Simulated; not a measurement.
# K₂SrNiN₆O₁₂, one structure, two calculations

Cell: a structure deposited in the COD, its atoms then relaxed with PBE in this cell.

```cif
data_K2SrNiN6O12
_symmetry_space_group_name_H-M 'Fm-3'
_symmetry_Int_Tables_number 202
_cell_length_a 10.5063
_cell_length_b 10.5063
_cell_length_c 10.5063
_cell_angle_alpha 90.000
_cell_angle_beta 90.000
_cell_angle_gamma 90.000
loop_
_atom_site_label
_atom_site_type_symbol
_atom_site_symmetry_multiplicity
_atom_site_Wyckoff_symbol
_atom_site_fract_x
_atom_site_fract_y
_atom_site_fract_z
K K 8 c 0.2500 0.7500 0.2500
Sr Sr 4 b 0.5000 0.5000 0.5000
Ni Ni 4 a 0.0000 0.0000 0.0000
N N 24 e 0.5000 0.8027 0.5000
O O 48 h 0.5000 0.7403 0.6020
```

One atom of each set is listed; the run and its k-mesh use a cell of 22 atoms with edges of 7.43, 7.43, 7.43 Å.

First run. The numbers come from a DFT calculation (PBE, plane waves and PAW, scalar-relativistic, collinear spin, 420 eV cutoff, Γ-centred 4×4×4 k-points, Fermi–Dirac smearing 0.02 eV). Start moments as typed (μB): 2 on each Ni, none on the rest.

```
site  V_zz (10²¹ V/m²)     η  m (μB)
   N             -8.96  0.20    0.04
   O            -19.20  0.62    0.01
```

Second run. The same atoms and settings, except that the cutoff is 300 eV.

(1) What does the second run give?

Results:

(1) 

```json
{"site": "N", "V_zz": "-8.42", "η": "0.15", "change of V_zz": "+0.54", "m (μB)": "0.04"}
{"site": "O", "V_zz": "-18.45", "η": "0.64", "change of V_zz": "+0.75", "m (μB)": "0.01"}
```

The largest change of V_zz is on O, from -19.20 to -18.45. In per cent, |V_zz| changes by -6 on N, -4 on O (all sites that start above 0.5). Sites without a gradient aren't listed.

All moments are parallel here, as the start or the cell imposes; many such compounds order antiparallel, where fields and spin densities carried over to other atoms largely cancel. The magnetic order is the one that the run reached from its start moments, not necessarily the measured one.
For the second run: The largest force is 0.3 eV/Å, so the atoms aren't at the calculated equilibrium and relaxing them would move these values.

Of two timed runs behind this (inputs of 22 atoms), the shorter took 22 s of wall time and the longer 67 s, on one thread of Intel Xeon 6975P-C (Granite Rapids). Launch command: `dft run input.yaml --threads 1 --pin off --max-ram 3072MiB --backend cpu --events-out ev --progress --plain --runs-dir out`. The hosts were shared, so the times are rough. The program was a development build.
